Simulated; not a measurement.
## What internal relaxation does to the elastic constants of Ti3AlC2

Method: DFT PBEsol, scalar-relativistic, plane waves, PAW. Cutoff 420 eV, 12×12×2 k-points (Γ-centred), Fermi-Dirac smearing of 0.15 eV. No spin polarisation.

The cell, relaxed at this level:
```
CELL_PARAMETERS angstrom
3.05048 0.00000 0.00000
-1.52524 2.64179 0.00000
0.00000 0.00000 18.51343
ATOMIC_POSITIONS crystal
Ti 0.00000 0.00000 0.00000
Ti 0.00000 0.00000 0.50000
Ti 0.33333 0.66667 0.12690
Ti 0.66667 0.33333 0.62690
Ti 0.33333 0.66667 0.37310
Ti 0.66667 0.33333 0.87310
Al 0.00000 0.00000 0.25000
Al 0.00000 0.00000 0.75000
C 0.33333 0.66667 0.56913
C 0.66667 0.33333 0.06913
C 0.33333 0.66667 0.93087
C 0.66667 0.33333 0.43087
```

In a metal, frequencies and elastic constants depend on the k mesh and the smearing, soft modes and shear constants most.

Clamped-ion constants (GPa, Voigt order; atoms follow the strain homogeneously):
```
389.6  90.2 104.3   0.0   0.0   0.0
 90.2 389.6 104.3   0.0   0.0   0.0
104.3 104.3 378.8   0.0   0.0   0.0
  0.0   0.0   0.0 170.5   0.0   0.0
  0.0   0.0   0.0   0.0 170.5   0.0
  0.0   0.0   0.0   0.0   0.0 149.7
```

What are the constants once the atoms relax in each strained cell?

Answers

```
368.0  82.1  75.3   0.0   0.0   0.0
 82.1 368.0  75.3   0.0   0.0   0.0
 75.3  75.3 307.0   0.0   0.0   0.0
  0.0   0.0   0.0 127.6   0.0   0.0
  0.0   0.0   0.0   0.0 127.6   0.0
  0.0   0.0   0.0   0.0   0.0 143.0
```
The Voigt shear modulus goes from 155.4 to 133.7 GPa and the Voigt bulk modulus from 195.1 to 167.6 GPa. Relaxation subtracts ΛᵀK⁻¹Λ/V, with Λ the forces that a strain puts on the atoms and K the zone-centre force constants. At a stable cell this can only lower the diagonal constants, and it acts only for strains that share their symmetry with an optical mode; elsewhere, and where the coupling is weak, the constants hardly move.

Of two timed runs behind this (PBEsol elastic-constant; inputs of 12 atoms), the shorter took 82 s of wall time and the longer 6.6 min, on 4 threads of Arm Neoverse V1 or Intel Xeon Platinum 8488C (Sapphire Rapids). Launch command: `dft run input.yaml --threads 4 --pin off --max-ram 12288MiB --backend cpu --events-out ev --progress --plain --runs-dir out`. The hosts were shared, so the times are rough. The program was a development build.
